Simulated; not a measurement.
## Defect calculation, host MoS₂

Level of theory: DFT PBE, scalar-relativistic, plane waves, PAW. Settings: 420 eV cutoff, 2×2×2 k-mesh, shifted by half a step, Gaussian smearing of 0.01 eV, collinear spin in charge -1 alone.

Host crystal, relaxed:

```
Mo S
1.0
     1.59259    0.91948    7.43832
    -1.59259    0.91948    7.43832
     0.00000   -1.83896    7.43832
Mo S
1 2
Direct
  0.99978 0.99978 0.99978
  0.40313 0.40313 0.40313
  0.26309 0.26309 0.26309
```

Supercell of 39 atoms, rows in host cell vectors: 2 1 -2; -2 2 1; 1 -2 2. Atoms relax at the host's cell from a start displaced at random by 0.06 Å near the defect, so other minima may exist. The cell is small, so energies carry finite-size errors of tenths of an eV. The host's Kohn–Sham gap is 1.45 eV. Atoms are taken from and returned to the elements' standard states. Charged cells are corrected for image charges with the computed static dielectric tensor (mean 9.7) and aligned with the host's potential at far atoms (alignment terms reach 1.08 eV). No band-filling term is added, and the Fermi level counts from the host's valence band top.

The defect is an interstitial at (0.812, 0.844, 0.844) of the host cell.

```tsv
charge	E_f at the valence band top (eV)	over the neutral state (eV)	moment (μB)	largest move (Å)	atoms near the site
0	1.32	0.00	0.00	1.92	1 S at 1.94 Å, 3 S at 3.13 Å
-1	2.98	1.66	1.00	1.91	1 S at 1.98 Å, 1 S at 3.05 Å, 2 S at 3.06 Å
-2	4.74	3.42	0.00	1.90	1 S at 2.00 Å, 3 S at 3.00 Å
```

Among the charges computed the stable one is 0 at the valence band top and stays so across the gap. In charge -1, -2 the extra carrier would gain by moving to a band edge of the host, so it isn't bound in the gap. Other sites of the defect weren't tried.

Question: Which element is it? Judge by the nearest distance in charge 0 and covalent radii.
A. Ca
B. S
C. Sc
D. Sb
E. K

Answer: B. The nearest neighbour is S at 1.94 Å, and the summed covalent radii with S are 2.81 Å for Ca, 3.08 Å for K, 2.10 Å for S, 2.44 Å for Sb, 2.75 Å for Sc, so S fits best. Bonds can miss such sums by a tenth of an ångström or more.

Time and hardware: 6 of the runs behind this took 3.3 s to 3.8 min of wall time each (median 82 s), on 1 to 10 threads of various AMD EPYC and Intel Xeon processors (where recorded). For example: PBE single point (39 atoms), 65 s on 4 threads; PBE relaxation (3 runs, 40 atoms), 99 s to 3.8 min each on 4 threads. Launch command of the longest: `dft run input.yaml --threads 4 --pin off --max-ram 10240MiB --backend cpu --events-out ev --progress --plain --runs-dir out`. The times give a sense of scale, and aren't a controlled comparison. Some machines were shared with other jobs. The program was a development build.
